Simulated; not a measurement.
# PrHg (Pm-3m): single point with PBE

Aim: the single point of PrHg with PBE.

All numbers are computed with an electronic-structure code; they aren't measurements. Logs are shortened: lines on timing, memory, paths and dates and some standing lists are left out, and cuts for length are marked.

**1. Starting point**

Symmetry: Pm-3m, No. 221, cubic system. Conventional cell: a = 3.799 Å, b = 3.799 Å, c = 3.799 Å, α = 90.00°, β = 90.00°, γ = 90.00°. Hg (site symmetry m-3m) has 8 Pr at 3.29 Å as nearest neighbours. Pr (site symmetry m-3m) is surrounded by 8 Hg at 3.29 Å.

**2. Single point, PBE, collinear spin, ferromagnetic start**

input.yaml

```yaml
crystal:
  lattice:
    - [3.799, 0.0, 0.0]
    - [0.0, 3.799, 0.0]
    - [0.0, 0.0, 3.799]
  atoms:
    - { symbol: Hg, position: [0.0, 0.0, 0.0] }
    - { symbol: Pr, position: [0.5, 0.5, 0.5], spin: 3.5 }
hamiltonian:
  xc: pbe
  pseudopotentials: { kind: paw }
magnetization:
  spin_polarized: true
kpoints:
  mp_grid: { grid: [7, 7, 7] }
scf:
  occupations: { method: fermi_dirac, width: 0.05 }
output:
  forces: true
  stress: true
  eigenvalues: true
```

Potentials or basis: built-in PAW.

Launch:

```
$ dft run input.yaml --threads 2 --pin off --max-ram 5120MiB --backend cpu --events-out ev --progress --plain --runs-dir out
```

Standard output:

```text
Warning: where this run starts from atoms, the 4f shell of Pr (site 1, from 0) starts with a moment of 2.02 μB, by Hund's first rule and in the place of the 3.50 μB that the deck gives it, the electrons of either spin spread evenly over its orbitals. The first iterations hold it so, then one of them chooses the order of the orbitals in the run's own bands; that SCF has its whole band count from the start. To start from spheres of the given moment, with no order chosen, type scf.initial_density.shell_occupations: []
Warning: RAYON_NUM_THREADS=2 ignored (pool sized by the plan → 2); use --threads N
band count auto-derived: 26 (N_el = 33.0; filled up to band 17; 23 by the electrons, moments and atoms)
Engine: dft, x86_64-unknown-linux-gnu
Pseudopotentials: kind: paw
Pseudopotential: Hg, paw, valence charge 20, recommended cutoff 420 eV (normal), Hg.paw
Pseudopotential: Pr, paw, valence charge 13, recommended cutoff 420 eV (normal), Pr.paw
Functional definition: PBE
  parameter kappa = 0.804
  parameter beta = 0.06672455060314922
  exchange = pbe_x(kappa = kappa, mu = beta*pi^2/3)
  correlation = pbe_c(beta = beta)
Crystal: 2 atoms, lattice volume = 54.829 Å³
Basis set: ecut = 420 eV, 1045 PW (Γ), exchange–correlation on 54×54×54 points (8 copies of the dense FFT grid, shifted against one another)
Bands: 26, of which v1, the nominal top of the filled ones, is band 17 counted from 1 (16 counted from 0)
Symmetry: 48 space group operations
Space group: Pm-3m (ITA 221), of the structure as read, at distance tolerance 3.8e-5 Å
Magnetic group: BNS 221.92 (UNI 1594), of the structure as read, at distance tolerance 3.8e-5 Å
k-points: 20 of 343
Non-local potential: Hg, projectors of the file, l = 0: 3, l = 1: 2, l = 2: 2, l = 3: 1
Non-local potential: Pr, projectors of the file, l = 0: 3, l = 1: 2, l = 2: 2, l = 3: 3
PAW form: soft (Blöchl's): semilocal exchange-correlation on the pseudo side does not see the compensation charge
PAW one-centre angular grid: Hg, 590 points (default); XC on 64 Gauss nodes
PAW one-centre angular grid: Pr, 590 points (default); XC on 64 Gauss nodes
Initial density: superposition of atomic densities (chi_scale 0.1, normalization cell, long waves kept (reshape's long-wave potential 0.00 eV rms))
Initial wavefunctions: pseudopotential atomic-orbital guess
Functional: x = pbe(κ = 0.804, μ = 0.2195149727645171), c = pbe(β = 0.06672455060314922)
SCF iter   1: F=—  HF=-20759.219360 eV  |F-HF|=—  |Δ(HF+E_count)|=         —  Δρ=7.19e-2 (↑7.19e-2 ↓6.48e-2)  dr2=1.63e1  dr2_m=5.27e-1  M=2.444 μB ∫|m|=2.449 μB  β_m=0.30  ethr=3.10e-3  ⟨swp⟩=5.1  Hψ=3762  notcnv=0  defer=2
preconditioner: auto → Kerker (q_TF=auto, 2.507 Å⁻¹)  [metal: Δε(μ)=0.012 eV  Ē_g=7.477 eV  σ=0.050 eV  W_gap=0.06  n_scr=18 (ndim 8)  ℏωp=24.1 eV  f_vac=0.000  D(μ)=10.64/eV (n_scr^D=178)]
spin=Collinear: Kerker preconditioning applied to the charge; magnetization (m = ρ↑ − ρ↓) channel mixes plain (no charge-response kernel on spin).
SCF iter   2: F=—  HF=-20753.341155 eV  |F-HF|=—  |Δ(HF+E_count)|=    5.88e0  Δρ=4.12e-2 (↑4.12e-2 ↓3.39e-2)  dr2=4.82e0  dr2_m=2.63e-1  M=2.566 μB ∫|m|=2.569 μB  β_m=0.46  ethr=3.10e-3  ⟨swp⟩=3.0  Hψ=2140  notcnv=0  defer=37
SCF iter   3: F=—  HF=-20749.545146 eV  |F-HF|=—  |Δ(HF+E_count)|=    3.80e0  Δρ=1.47e-2 (↑1.47e-2 ↓1.00e-2)  dr2=5.35e-1  dr2_m=2.91e-2  M=2.653 μB ∫|m|=2.656 μB  β_m=0.70  ethr=3.10e-3  ⟨swp⟩=3.1  Hψ=2219  notcnv=0  defer=32
SCF iter   4: F=—  HF=-20748.680207 eV  |F-HF|=—  |Δ(HF+E_count)|=   8.65e-1  Δρ=5.53e-3 (↑5.50e-3 ↓5.53e-3)  dr2=6.18e-2  dr2_m=3.81e-3  M=2.612 μB ∫|m|=2.616 μB  β_m=0.85  ethr=1.62e-3  ⟨swp⟩=3.5  Hψ=2261  notcnv=0  defer=30
SCF iter   5: F=—  HF=-20748.669523 eV  |F-HF|=—  |Δ(HF+E_count)|=   1.07e-2  Δρ=1.31e-3 (↑1.31e-3 ↓1.10e-3)  dr2=3.84e-3  dr2_m=1.43e-4  M=2.584 μB ∫|m|=2.587 μB  β_m=0.88  ethr=1.87e-4  ⟨swp⟩=2.1  Hψ=1950  notcnv=0  defer=30
SCF iter   6: F=—  HF=-20748.670354 eV  |F-HF|=—  |Δ(HF+E_count)|=         —  Δρ=1.54e-2 (↑1.54e-2 ↓5.69e-4)  dr2=2.02e-2  dr2_m=3.00e-2  M=2.608 μB ∫|m|=2.610 μB  β_m=0.88  ethr=1.16e-5  ⟨swp⟩=2.0  Hψ=1738  notcnv=0  defer=30
[... 25 lines left out ...]
Mixer restart at iter 6: flushing history
iteration 6: the lowest order of the open f orbitals that was found in this iteration's bands is taken; the next order that was found lies 39 meV over it there
SCF iter   7: F=—  HF=-20748.896827 eV  |F-HF|=—  |Δ(HF+E_count)|=         —  Δρ=1.20e-2 (↑1.20e-2 ↓6.57e-4)  dr2=7.49e-2  dr2_m=1.67e-2  M=2.630 μB ∫|m|=2.634 μB  β_m=0.88  ethr=1.16e-5  ⟨swp⟩=2.8  Hψ=4320  notcnv=0  defer=71
Mixer restart at iter 7: flushing history
SCF iter   8: F=—  HF=-20748.889577 eV  |F-HF|=—  |Δ(HF+E_count)|=         —  Δρ=5.24e-3 (↑5.24e-3 ↓1.10e-3)  dr2=1.14e-2  dr2_m=4.31e-3  M=2.584 μB ∫|m|=2.587 μB  β_m=0.88  ethr=1.16e-5  ⟨swp⟩=3.6  Hψ=6143  notcnv=0  defer=71
Mixer restart at iter 8: flushing history
SCF iter   9: F=—  HF=-20748.899554 eV  |F-HF|=—  |Δ(HF+E_count)|=   9.98e-3  Δρ=9.86e-4 (↑9.86e-4 ↓5.29e-4)  dr2=6.07e-4  dr2_m=1.24e-4  M=2.588 μB ∫|m|=2.591 μB  β_m=0.78  ethr=1.16e-5  ⟨swp⟩=3.0  Hψ=4983  notcnv=0  defer=71
SCF iter  10: F=—  HF=-20748.897021 eV  |F-HF|=—  |Δ(HF+E_count)|=   2.53e-3  Δρ=1.44e-3 (↑1.44e-3 ↓1.66e-4)  dr2=1.23e-3  dr2_m=2.46e-4  M=2.580 μB ∫|m|=2.583 μB  β_m=0.89  ethr=1.84e-6  ⟨swp⟩=2.1  Hψ=4472  notcnv=0  defer=71
SCF iter  11: F=—  HF=-20748.899996 eV  |F-HF|=—  |Δ(HF+E_count)|=   2.97e-3  Δρ=8.07e-4 (↑8.07e-4 ↓1.06e-4)  dr2=5.17e-4  dr2_m=7.23e-5  M=2.578 μB ∫|m|=2.581 μB  β_m=0.94  ethr=1.84e-6  ⟨swp⟩=2.0  Hψ=4120  notcnv=0  defer=71
SCF iter  12: F=—  HF=-20748.900364 eV  |F-HF|=—  |Δ(HF+E_count)|=   3.68e-4  Δρ=3.19e-4 (↑3.19e-4 ↓3.49e-5)  dr2=6.59e-5  dr2_m=1.18e-5  M=2.580 μB ∫|m|=2.583 μB  β_m=0.97  ethr=1.57e-6  ⟨swp⟩=2.0  Hψ=4156  notcnv=0  defer=71
SCF iter  13: F=—  HF=-20748.900448 eV  |F-HF|=—  |Δ(HF+E_count)|=   8.45e-5  Δρ=6.31e-5 (↑6.31e-5 ↓1.76e-5)  dr2=2.44e-6  dr2_m=4.56e-7  M=2.581 μB ∫|m|=2.584 μB  β_m=0.99  ethr=2.00e-7  ⟨swp⟩=2.0  Hψ=4004  notcnv=0  defer=71
SCF iter  14: F=—  HF=-20749.482275 eV  |F-HF|=—  |Δ(HF+E_count)|=         —  Δρ=2.74e-2 (↑2.74e-2 ↓4.96e-4)  dr2=5.93e-2  dr2_m=9.49e-2  M=2.575 μB ∫|m|=2.577 μB  β_m=1.00  ethr=7.40e-9  ⟨swp⟩=2.0  Hψ=3460  notcnv=0  defer=71
Mixer restart at iter 14: flushing history
SCF iter  15: F=—  HF=-20748.857678 eV  |F-HF|=—  |Δ(HF+E_count)|=   6.25e-1  Δρ=3.11e-3 (↑3.11e-3 ↓6.94e-4)  dr2=1.57e-3  dr2_m=1.16e-3  M=2.582 μB ∫|m|=2.585 μB  β_m=0.99  ethr=1.52e-4  ⟨swp⟩=2.9  Hψ=4575  notcnv=0  defer=71
SCF iter  16: F=—  HF=-20748.860010 eV  |F-HF|=—  |Δ(HF+E_count)|=   2.33e-3  Δρ=1.59e-3 (↑1.59e-3 ↓2.55e-4)  dr2=1.02e-3  dr2_m=3.39e-4  M=2.574 μB ∫|m|=2.577 μB  β_m=0.99  ethr=4.75e-6  ⟨swp⟩=2.0  Hψ=4551  notcnv=0  defer=71
SCF iter  17: F=—  HF=-20748.860613 eV  |F-HF|=—  |Δ(HF+E_count)|=         —  Δρ=5.96e-4 (↑5.96e-4 ↓1.40e-4)  dr2=6.77e-5  dr2_m=5.01e-5  M=2.576 μB ∫|m|=2.579 μB  ethr=3.11e-6  ⟨swp⟩=2.0  Hψ=4174  notcnv=0  defer=71
Mixer restart at iter 17: flushing history
SCF iter  18: F=—  HF=-20748.900452 eV  |F-HF|=—  |Δ(HF+E_count)|=         —  Δρ=1.15e-5 (↑1.15e-5 ↓5.88e-6)  dr2=4.63e-8  dr2_m=2.07e-8  M=2.582 μB ∫|m|=2.584 μB  β_m=0.99  ethr=7.40e-9  ⟨swp⟩=4.4  Hψ=5967  notcnv=0  defer=70
SCF iter  19: F=—  HF=-20748.900452 eV  |F-HF|=—  |Δ(HF+E_count)|=   7.60e-8  Δρ=6.00e-6 (↑6.00e-6 ↓1.99e-6)  dr2=7.06e-9  dr2_m=4.90e-9  M=2.582 μB ∫|m|=2.584 μB  β_m=0.99  ethr=1.40e-10  ⟨swp⟩=2.0  Hψ=4139  notcnv=0  defer=70
SCF iter  20: F=—  HF=-20748.900452 eV  |F-HF|=—  |Δ(HF+E_count)|=   3.09e-8  Δρ=4.65e-6 (↑4.65e-6 ↓6.43e-7)  dr2=4.82e-9  dr2_m=2.88e-9  M=2.582 μB ∫|m|=2.584 μB  β_m=1.00  ethr=2.14e-11  ⟨swp⟩=2.0  Hψ=3689  notcnv=0  defer=70
SCF iter  21: F=-20748.900452 eV  HF=-20748.900452 eV  |F-HF|=1.07e-9  |Δ(HF+E_count)|=   2.68e-8  Δρ=3.37e-6 (↑3.37e-6 ↓7.00e-7)  dr2=2.96e-9  dr2_m=1.38e-9  M=2.581 μB ∫|m|=2.584 μB  ethr=1.46e-11  ⟨swp⟩=3.9  Hψ=6989  notcnv=0
SCF 2 converged in 21 iterations: F = -20748.900452 eV  dr2 = 2.96e-9
SCF converged after 21 iterations
Magnetization: 2.5815 μB (17.7907 up, 15.2093 down)
Absolute magnetization: 2.5853 μB (∫|ρ↑−ρ↓|, with the PAW one-centre terms)
Spin contamination: 0.0194 ħ² per cell (⟨S²⟩ above its minimum at these occupations)
Per-site moments (μB) at R_I (Å): [(0.027138124663051644, 1.3571375849530465), (2.352649415441004, 1.3571375849530465)]
Free energy (F): -20748.900452 eV
Harris-Foulkes:  -20748.900452 eV  (|F-HF|=1.07e-9)
Internal energy: -20748.829245 eV  (E = F + TS)
E sigma→0 (E₀):  -20748.864849 eV
Entropy (-TS):   -0.071207 eV (-35.604 meV/atom)
Fermi energy:    14.391724 eV
--- Per-component energies (eV) ---
  E_band       = -401.093648
  E_kinetic    = 943.435581
  E_local      = -3365.619428  (includes V_loc(G=0)·N_el)
  E_nonlocal   = 141.354761
  E_hartree    = 1416.258192
  E_xc         = -442.908689
  E_vxc        = -506.366602  (∫ρ·V_xc dr)
  E_paw        = -15591.408828  (= ΣΔE_a)
  E_vpaw       = -446.414362  (= ΣTr[D̂ρ^β])
  E_aug_tail   = 0.000860  (compensation charges beyond the density's cutoff)
  E_ewald      = -3849.941693
  E_smearing   = -0.071207  (= −TS)
  E_closure    = 0.000000  (closes the sum)
  Σ components = -20748.900452   (vs F -20748.900452, Δ=0.00e0)
--- Forces (eV/Å), atoms counted from 1 ---
  atom   1  Hg    -0.00000000    -0.00000000    -0.00000000
  atom   2  Pr     0.00000000    -0.00000000     0.00000000
  max |Σ_I F_I| component: 1.30e-29 eV/Å
--- Stress (GPa, compression-positive) ---
        2.968906       0.017451       0.017451
        0.017451       2.968906       0.017451
        0.017451       0.017451       2.968906
  P = ⅓ Tr σ = 2.9689 GPa (29.689 kbar)
--- Band table (eV; the first three rows and the last of 88) ---
  k-point 0 ↑: bands = ["-100.9753", "-49.3878", "-49.3878", "-49.3866", "-21.7062", "-3.5436", "-3.5436", "-3.5390", "6.7540", "6.7540", "7.1210", "7.2398", "7.2398", "7.2415", "14.2602", "14.2602", "14.3837", "14.4159", "14.4159", "14.9572", "14.9879", "15.0247", "15.0247", "18.7593", "18.7593", "18.7649"]
  k-point 1 ↑: bands = ["-100.9753", "-49.3880", "-49.3877", "-49.3867", "-21.6990", "-3.6604", "-3.5367", "-3.5336", "6.7778", "6.8503", "7.2325", "7.2337", "7.2477", "7.4367", "14.2250", "14.2752", "14.3838", "14.3866", "14.4210", "14.9665", "14.9690", "15.0294", "15.0359", "17.4931", "17.4970", "18.4733"]
  k-point 2 ↑: bands = ["-100.9753", "-49.3886", "-49.3877", "-49.3868", "-21.6826", "-3.9129", "-3.5212", "-3.5179", "6.8323", "7.0579", "7.2176", "7.2192", "7.2642", "8.3115", "13.4233", "14.2959", "14.3062", "14.3206", "14.4157", "14.9772", "15.0036", "15.0597", "15.0765", "16.2810", "16.2843", "18.3625"]
  k-point 43 ↓: bands = ["-100.9702", "-49.3847", "-49.3847", "-49.3825", "-20.5227", "-3.1011", "-3.0891", "-3.0881", "7.1029", "7.1573", "7.1600", "7.5566", "7.5567", "11.0024", "12.7620", "12.7652", "13.8148", "15.9783", "16.0692", "16.0807", "16.1100", "16.5025", "16.5110", "16.9742", "19.7812", "19.7918"]
```

Wall time 28 s (2 threads of Intel Xeon at 2.70GHz, shared host); peak memory 0.45 GiB.

Results:

```yaml
Free_energy: -20748.9005 eV
Pressure: 3.0 GPa
Band_gap_on_the_k_mesh: none (metal or under the smearing width)
Net_moment: 2.58 μB per cell
Absolute_moment: 2.59 μB per cell
Site_moments: Hg +0.03; Pr +2.35 μB
```

Caveat: the magnetic or orbital state may not be the lowest; without U or exact exchange the f levels are misplaced, which can close gaps and shift moments and volumes. The state reached can hang on the start; a lower one may exist.
